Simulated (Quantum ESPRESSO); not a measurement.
# ZrB (Fm-3m) in Quantum ESPRESSO: reference runs, part 2 of 2

Quantum ESPRESSO 7.5. The steps go on from the part before.

## Step 3: Single point, PBE (atoms moved at random, drawn with an rms of 0.05 Å)

pw.in reads:

```
&CONTROL
  calculation = 'scf'
  prefix = 'pwscf'
  outdir = './tmp'
  pseudo_dir = './pseudo'
  tprnfor = .true.
  tstress = .true.
  disk_io = 'nowf'
/
&SYSTEM
  ibrav = 0
  nat = 2
  ntyp = 2
  ecutwfc = 55
  ecutrho = 440
  nbnd = 13
  occupations = 'smearing'
  smearing = 'fd'
  degauss = 0.00367493
/
&ELECTRONS
  conv_thr = 4d-10
  electron_maxstep = 120
  mixing_beta = 0.5
/
ATOMIC_SPECIES
Zr    91.2240 Zr_pbe_v1.uspp.F.UPF
B     10.8100 b_pbe_v1.4.uspp.F.UPF
CELL_PARAMETERS angstrom
   0.0000000000    2.3250000000    2.3250000000
   2.3250000000    0.0000000000    2.3250000000
   2.3250000000    2.3250000000    0.0000000000
ATOMIC_POSITIONS crystal
Zr    -0.0015920000    0.0098860000    0.0041700000
B      0.5024290000    0.4913190000    0.5152160000
K_POINTS automatic
10 10 10 0 0 0
```

Potentials or basis: SSSP 1.3 efficiency PBE.

On the command line:

```
OMP_NUM_THREADS=1 pw.x -in pw.in > pw.out
```

pw.out:

```text
This program is part of the open-source Quantum ESPRESSO suite
     for quantum simulation of materials; please cite
         "P. Giannozzi et al., J. Phys.:Condens. Matter 21 395502 (2009);
         "P. Giannozzi et al., J. Phys.:Condens. Matter 29 465901 (2017);
         "P. Giannozzi et al., J. Chem. Phys. 152 154105 (2020);
     in publications or presentations arising from this work. More details at

     Subspace diagonalization in iterative solution of the eigenvalue problem:
     a serial algorithm will be used

     G-vector sticks info
     --------------------
     sticks:   dense  smooth     PW     G-vecs:    dense   smooth      PW
     Sum        1159     583    187                26469     9377    1687

     Using Slab Decomposition

     bravais-lattice index     =            0
     lattice parameter (alat)  =       6.2135  a.u.
     unit-cell volume          =     169.6272 (a.u.)^3
     number of atoms/cell      =            2
     number of atomic types    =            2
[... 140 lines left out ...]
     iteration #  8     ecut=    55.00 Ry     beta= 0.50
     Davidson diagonalization with overlap
     ethr =  9.08E-12,  avg # of iterations =  2.2

     negative rho (up, down):  6.273E-02 0.000E+00

     End of self-consistent calculation

     Number of k-points >= 100: set verbosity='high' to print the bands.

     the Fermi energy is    14.6878 ev

!    total energy              =    -105.57274129 Ry
     estimated scf accuracy    <          7.1E-12 Ry
     smearing contrib. (-TS)   =      -0.00060524 Ry
     internal energy E=F+TS    =    -105.57213604 Ry

     The total energy is F=E-TS. E is the sum of the following terms:
     one-electron contribution =      -8.25381560 Ry
     hartree contribution      =      12.39576049 Ry
     xc contribution           =     -20.96365953 Ry
     ewald contribution        =     -88.75042141 Ry

     convergence has been achieved in   8 iterations

     negative rho (up, down):  6.273E-02 0.000E+00

     Forces acting on atoms (cartesian axes, Ry/au):

     atom    1 type  1   force =    -0.00656597    0.01319012   -0.01273057
     atom    2 type  2   force =     0.00656597   -0.01319012    0.01273057

     Total force =     0.027538     Total SCF correction =     0.000003

     Computing stress (Cartesian axis) and pressure

     negative rho (up, down):  6.273E-02 0.000E+00
          total   stress  (Ry/bohr**3)                   (kbar)     P=      344.94
   0.00233397   0.00000479  -0.00000463          343.34        0.70       -0.68
   0.00000479   0.00235109   0.00000921            0.70      345.86        1.35
  -0.00000463   0.00000921   0.00234956           -0.68        1.35      345.63

=------------------------------------------------------------------------------=
   JOB DONE.
=------------------------------------------------------------------------------=
```

What came out:

| Item | Value |
| --- | --- |
| Free energy | -1436.3903 eV |
| Pressure | 34.5 GPa |
| Largest force | 0.501 eV/Å |
| Band gap on the k mesh | none (metal or under the smearing width) |

Forces in eV/Å, atoms in the order of the input:
```
Zr  -0.169  0.339 -0.327
B    0.169 -0.339  0.327
```

Stress tensor (GPa, compression positive):
```
34.33  0.07 -0.07
 0.07 34.59  0.14
-0.07  0.14 34.56
```

Levels at points of the mesh, in eV from the Fermi level:
| k point | band 4 | band 5 | band 6 | band 7 | band 8 | band 9 | band 10 | band 11 | band 12 | band 13 |
| --- | --- | --- | --- | --- | --- | --- | --- | --- | --- | --- |
| (0.00, 0.00, 0.00) | -24.52 | -8.32 | 1.87 | 1.90 | 1.92 | 3.42 | 3.53 | 3.88 | 4.03 | 4.11 |
| (0.00, 0.00, -0.50) | -24.62 | -4.19 | -3.60 | -1.41 | -1.40 | 5.77 | 5.78 | 7.37 | 8.25 | 13.25 |
| (0.00, -0.50, -0.50) | -24.86 | -6.49 | -1.14 | -0.30 | 2.52 | 2.58 | 5.50 | 6.94 | 6.94 | 10.67 |
| (0.50, 0.50, 0.50) | -24.62 | -4.19 | -3.61 | -1.41 | -1.40 | 5.77 | 5.77 | 7.37 | 8.23 | 13.15 |
| (-0.50, 0.00, 0.00) | -24.62 | -4.19 | -3.61 | -1.41 | -1.40 | 5.77 | 5.77 | 7.37 | 8.23 | 13.16 |
| (0.00, -0.50, 0.00) | -24.62 | -4.21 | -3.59 | -1.42 | -1.41 | 5.78 | 5.78 | 7.37 | 8.27 | 13.32 |
| (-0.50, 0.00, -0.50) | -24.85 | -6.49 | -1.13 | -0.30 | 2.53 | 2.56 | 5.49 | 6.94 | 6.94 | 10.64 |
| (-0.50, -0.50, 0.00) | -24.85 | -6.49 | -1.13 | -0.30 | 2.53 | 2.56 | 5.50 | 6.94 | 6.94 | 10.64 |
